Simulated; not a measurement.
The system is LuNiC2.

```
CELL_PARAMETERS angstrom
3.44770 0.00000 0.00000
0.00000 2.22836 2.95700
0.00000 -2.22836 2.95700
ATOMIC_POSITIONS crystal
Lu 0.00000 0.99823 0.99823
Ni 0.50000 0.38891 0.38891
C 0.50000 0.54479 0.85307
C 0.50000 0.85307 0.54479
```

The cell is a database's computed one.

Base run:

* Program: an electronic-structure code
* Functional: BLYP
* Potentials or basis: built-in PAW
* Cutoff: 420 eV (not typed: the program's choice for these potentials)
* k mesh: 6 × 6 × 6
* Occupations: fermi-dirac, width 0.05 eV
* Spin: collinear spin, ferromagnetic start
* Starting moments: [0.0, 1.0, 0.0, 0.0] μB

Its results: band gap on the k mesh none (metal or under the smearing width); pressure 11.0 GPa; net moment 0.00 μB per cell; largest force 0.284 eV/Å.

Question: The run is repeated on the same cell with these changes: functional from BLYP to revPBE. What comes out?

Answer: Band gap on the k mesh none (metal or under the smearing width); pressure 7.5 GPa; net moment 0.00 μB per cell; largest force 0.119 eV/Å.

Caveats: spin-orbit coupling is left out, which moves the levels of the heavy elements; the PAW data sets come from PBE, with cores solved anew for the run's functional, which leaves a small shift of forces and pressure; the starting moments weren't kept.

Wall times with 4 atoms in the input: BLYP band structure, 31 s; revPBE band structure, 40 s. They ran on 2 threads of Arm Neoverse V2. Launch command: `dft run input.yaml --threads 2 --pin off --max-ram 5632MiB --backend cpu --events-out ev --progress --plain --runs-dir out`. Each time covers all that its run computed. The hosts were shared, so the times are rough. The program was a development build.
